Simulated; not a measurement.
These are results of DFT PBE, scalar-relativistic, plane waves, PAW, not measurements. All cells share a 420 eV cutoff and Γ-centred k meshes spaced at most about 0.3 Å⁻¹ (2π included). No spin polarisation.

These are static total energies at zero pressure.

Two relaxed structures of WCl2:

A.

```
CELL_PARAMETERS angstrom
7.93995 -5.80346 0.00000
7.93995 5.80346 0.00000
0.00000 0.00000 11.60741
ATOMIC_POSITIONS crystal
W 0.11735 0.11735 0.00000
W 0.88265 0.88265 0.00000
W 0.38265 0.38265 0.50000
W 0.61735 0.61735 0.50000
W 0.57132 0.42867 0.35711
W 0.42867 0.57132 0.64289
W 0.92868 0.07132 0.85711
W 0.07132 0.92868 0.14289
W 0.85710 0.14290 0.07131
W 0.14290 0.85710 0.92869
W 0.64290 0.35710 0.57131
W 0.35710 0.64290 0.42869
Cl 0.26806 0.26806 0.00000
Cl 0.73194 0.73194 0.00000
Cl 0.23194 0.23194 0.50000
Cl 0.76806 0.76806 0.50000
Cl 0.04190 0.17993 0.20547
Cl 0.95810 0.82007 0.79453
Cl 0.45810 0.32007 0.70547
Cl 0.32007 0.45810 0.29453
Cl 0.54190 0.67993 0.29453
Cl 0.67993 0.54190 0.70547
Cl 0.17993 0.04190 0.79453
Cl 0.82007 0.95810 0.20547
Cl 0.65609 0.34391 0.15610
Cl 0.34391 0.65609 0.84390
Cl 0.84391 0.15610 0.65610
Cl 0.15610 0.84391 0.34390
Cl 0.09453 0.68361 0.06901
Cl 0.90547 0.31639 0.93099
Cl 0.40547 0.81639 0.56901
Cl 0.81639 0.40547 0.43099
Cl 0.59453 0.18361 0.43099
Cl 0.18361 0.59453 0.56901
Cl 0.68361 0.09453 0.93099
Cl 0.31639 0.90547 0.06901
```

B.

```
CELL_PARAMETERS angstrom
5.77295 0.00000 0.00000
1.75498 6.14446 0.00000
0.54814 0.19443 8.12136
ATOMIC_POSITIONS crystal
W 0.28734 0.70794 0.04199
W 0.28173 0.14744 0.04787
W 0.71827 0.85256 0.95213
W 0.71266 0.29206 0.95801
Cl 0.81040 0.55757 0.75190
Cl 0.81917 0.06374 0.72004
Cl 0.18083 0.93626 0.27996
Cl 0.18960 0.44243 0.24810
Cl 0.68591 0.57237 0.16036
Cl 0.66951 0.06704 0.19378
Cl 0.33049 0.93296 0.80622
Cl 0.31409 0.42763 0.83964
```

**Question.** Which form is favoured at zero pressure, and by what margin per atom?

**Answer.** A is lower, by 0.44 eV/atom. A has space group Cmce (No. 64), 29.7 Å³/atom and a gap of 2.85 eV on its mesh; B has space group P-1 (No. 2), 24.0 Å³/atom and a gap of 0.49 eV. Counting Cl atoms around W (those within 1.25 times the shortest such distance or 1.15 times the sum of covalent radii), A and B both have W 5. Origin: A, reached from a Materials Project cell; B, invented, then shaken at random and relaxed again.

Weakly bound directions are ill-defined at this level, which has no dispersion term (Cmce, P-1), and this can change margins and order among such cells. Spin–orbit coupling, which can matter for W, is left out. Kohn–Sham gaps at this level usually fall short of measured ones. Cells relaxed within their symmetry can be saddle points.
